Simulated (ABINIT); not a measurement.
A calculation with ABINIT 10.8.3 (patched build) of CdCl2 (ASE script, structure from a POSCAR):

run.py

```python
import json, os
import numpy as np
from ase.units import GPa
from ase.calculators.abinit import Abinit, AbinitProfile
from ase.io import read

atoms = read('POSCAR')

profile = AbinitProfile(command='abinit', pp_paths=[os.path.abspath('pseudos')])
params = dict(
    pps='pawxml', xc='PBE',
    ecut=680.2847,
    pawecutdg=1278.9352,
    kptopt=1,
    ngkpt=[8, 8, 8],
    nshiftk=1,
    shiftk=[0.0, 0.0, 0.0],
    ixc=11,
    nband=17,
    occopt=3,
    tsmear=0.05,
    nstep=100,
    tolvrs=1e-09,
    prtwf=0,
    prtden=0,
)

atoms.calc = Abinit(profile=profile, directory='run', **params)
energy = atoms.get_potential_energy()
forces = atoms.get_forces()
stress = atoms.get_stress()
print(f'energy {energy:.6f} eV')
print('forces (eV/A)')
print(np.round(forces, 5))
print('stress (GPa, Voigt, tension positive)', np.round(stress / GPa, 4))
json.dump(dict(energy=energy, forces=forces.tolist(), stress=stress.tolist(), cell=atoms.cell.tolist(), frac=atoms.get_scaled_positions(wrap=False).tolist()), open('results.json', 'w'))
```

POSCAR

```
CdCl2
1.0
    1.9250000000      1.1113992682      5.8200000000
   -1.9250000000      1.1113992682      5.8200000000
    0.0000000000     -2.2227985364      5.8200000000
Cd Cl
1 2
Direct
    0.0000000000      0.0000000000      0.0000000000
    0.7500000000      0.7500000000      0.7500000000
    0.2500000000      0.2500000000      0.2500000000
```

Potentials or basis: JTH PAW PBE v2.0.

The run is started by

```bash
$ python run.py
```

Write the same calculation in another form: native input, structure from a POSCAR.

As run:

Contents of run.abi:

```
pp_dirpath "./"
pseudos "Cd.GGA_PBE-JTH.xml, Cl.GGA_PBE-JTH.xml"

structure "poscar:POSCAR"
natom 3

ecut 25.0
pawecutdg 47.0

kptopt 1
ngkpt 8 8 8
nshiftk 1
shiftk 0.0 0.0 0.0

ixc 11

nband 17
occopt 3
tsmear 0.05 eV

nstep 100
tolvrs 1.0e-9

iomode 3
prtwf 0
prtden 0
prteig 0
prtebands 0
```

The input POSCAR:

```
CdCl2
1.0
    1.9250000000      1.1113992682      5.8200000000
   -1.9250000000      1.1113992682      5.8200000000
    0.0000000000     -2.2227985364      5.8200000000
Cd Cl
1 2
Direct
    0.0000000000      0.0000000000      0.0000000000  Cd
    0.7500000000      0.7500000000      0.7500000000  Cl
    0.2500000000      0.2500000000      0.2500000000  Cl
```

Potentials or basis: JTH PAW PBE v2.0.

Launch:

```sh
$ abinit run.abi > log 2>&1
```

Both were run:

|  | ASE script, structure from a POSCAR | native input, structure from a POSCAR |
| --- | --- | --- |
| Pressure | 1.4 GPa | 1.4 GPa |
| Largest force | 0.070 eV/Å | 0.070 eV/Å |
| Band gap on the k mesh | 3.40 eV, indirect (least direct gap 3.61 eV) | 3.40 eV, indirect (least direct gap 3.61 eV) |
| Valence electrons inside the program's atomic spheres | Cd 10.31; Cl 4.34 | Cd 10.31; Cl 4.34 |

Keys that steer only the numerical path or the files written may differ.

Caveat: the cell's inner coordinates are idealised or old, which leaves forces on the atoms.

Time and hardware: two timed runs behind this (PBE single point; inputs of 3 atoms) took 7.7 min of wall time each, on one thread of Arm Neoverse V1. The hosts were shared, so the times are rough.
